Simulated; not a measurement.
A plane-wave DFT run (scalar-relativistic PAW potentials unless the input names others): input and command.

```yaml
crystal:
  lattice:
    - [-3.6685057108, 0.0, 0.0]
    - [-1.8342528554, -3.1770191394, 0.0]
    - [-1.8340694301, -1.0589004792, 11.6526800492]
  atoms:
    - { symbol: Sn, position: [0.3121586625, 0.3121586625, 0.0635303655] }
    - { symbol: Sn, position: [0.4788419958, 0.4788419958, 0.5635303655] }
    - { symbol: S, position: [0.6032295403, 0.6032295403, 0.190330412] }
    - { symbol: S, position: [0.103246207, 0.103246207, 0.690330412] }
    - { symbol: S, position: [-0.1454825245, -0.1454825245, 0.4364912226] }
    - { symbol: S, position: [-0.3121325245, 0.6878674755, 0.9364912226] }
basis:
  ecutwfc: 420
kpoints:
  mp_grid: { grid: [8, 8, 3] }
hamiltonian:
  xc: pbe
  dispersion: d3bj
scf:
  occupations: { method: gaussian, width: 0.05 }
  n_extra_bands: 4
output:
  forces: true
  eigenvalues: true
  stress: true
```

```bash
dft run input.yaml --threads 2 --pin off --max-ram 5120MiB --backend cpu --events-out ev --progress --plain --runs-dir out
```

Abridged log:
```
Basis set: ecut = 420 eV, 2625 PW (Γ), exchange–correlation on 50×50×160 points (8 copies of the dense FFT grid, shifted against one another)
Bands: 30, of which v1, the nominal top of the filled ones, is band 26 counted from 1 (25 counted from 0)
Symmetry: 2 space group operations
k-points: 57 of 192 (time reversal used)
SCF iter   1: F=—  HF=-15659.684495 eV  |F-HF|=—  |Δ(HF+E_count)|=         —  Δρ=3.02e-3  dr2=2.31e-2  ethr=1.77e-3  ⟨swp⟩=6.8  Hψ=7893  notcnv=0
SCF iter   2: F=—  HF=-15659.678525 eV  |F-HF|=—  |Δ(HF+E_count)|=   5.97e-3  Δρ=1.34e-3  dr2=3.10e-3  ethr=4.45e-5  ⟨swp⟩=2.4  Hψ=2735  notcnv=0
SCF iter   3: F=—  HF=-15659.678630 eV  |F-HF|=—  |Δ(HF+E_count)|=   1.06e-4  Δρ=4.29e-4  dr2=3.08e-4  ethr=5.97e-6  ⟨swp⟩=2.0  Hψ=2503  notcnv=0
SCF iter   4: F=—  HF=-15659.678716 eV  |F-HF|=—  |Δ(HF+E_count)|=   8.57e-5  Δρ=2.05e-4  dr2=2.18e-4  ethr=5.93e-7  ⟨swp⟩=2.2  Hψ=2317  notcnv=0
SCF iter   5: F=—  HF=-15659.678714 eV  |F-HF|=—  |Δ(HF+E_count)|=   2.43e-6  Δρ=7.08e-5  dr2=2.03e-5  ethr=4.19e-7  ⟨swp⟩=2.0  Hψ=2011  notcnv=0
SCF iter   6: F=—  HF=-15659.678782 eV  |F-HF|=—  |Δ(HF+E_count)|=   6.88e-5  Δρ=2.61e-5  dr2=1.05e-6  ethr=3.91e-8  ⟨swp⟩=2.0  Hψ=1968  notcnv=0
SCF iter   7: F=—  HF=-15659.678784 eV  |F-HF|=—  |Δ(HF+E_count)|=   1.05e-6  Δρ=8.53e-6  dr2=1.80e-7  ethr=2.02e-9  ⟨swp⟩=2.0  Hψ=2498  notcnv=0
SCF iter   8: F=-15659.678784 eV  HF=-15659.678784 eV  |F-HF|=8.81e-9  |Δ(HF+E_count)|=   5.74e-8  Δρ=2.36e-6  dr2=9.97e-9  ethr=1.92e-10  ⟨swp⟩=6.1  Hψ=6972  notcnv=0
SCF 1 converged in 8 iterations: F = -15659.678784 eV  dr2 = 9.97e-9
SCF converged after 8 iterations
Free energy (F): -15659.678784 eV
Harris-Foulkes:  -15659.678784 eV  (|F-HF|=8.81e-9)
Internal energy: -15659.678731 eV  (E = F + TS)
E sigma→0 (E₀):  -15659.678757 eV
Entropy (-TS):   -0.000052 eV (-0.009 meV/atom)
Fermi energy:    7.192401 eV
  E_disp       = -1.956125  (pairwise vdW)
--- Forces (eV/Å), atoms counted from 1 ---
  atom   1  Sn    -0.00066098    -0.00038162    -0.02860958
  atom   2  Sn    -0.00005791    -0.00003343     0.01095229
  atom   3  S      0.00015997     0.00009236     2.16717979
  atom   4  S     -0.00025747    -0.00014865     0.05004861
  atom   5  S      0.00036791     0.00021242    -0.03945996
  atom   6  S      0.00044832     0.00025884    -2.16014038
--- Stress (GPa, compression-positive) ---
       -0.983179      -0.000963       0.000170
       -0.000963      -0.982068       0.000098
        0.000170       0.000098       7.069969
  P = ⅓ Tr σ = 1.7016 GPa (17.016 kbar)
```

Apart from outputs, the input differs from a reference run on usual settings in scf.n_extra_bands: not typed → 4. The reference, at the same geometry (not necessarily relaxed), gave pressure 1.70 GPa, largest force 2.167 eV/Å, gap on the mesh 0.15 eV. This run converged in 8 SCF iterations (reference: 8) with an energy at zero smearing within 0.01 meV/atom of the reference's, pressure 1.70 GPa, largest force 2.167 eV/Å, gap on the mesh 0.15 eV.

Time: 7.8 s on 2 threads of Intel(R) Xeon(R) Platinum 8488C (Sapphire Rapids) (shared host), peak memory 0.51 GiB.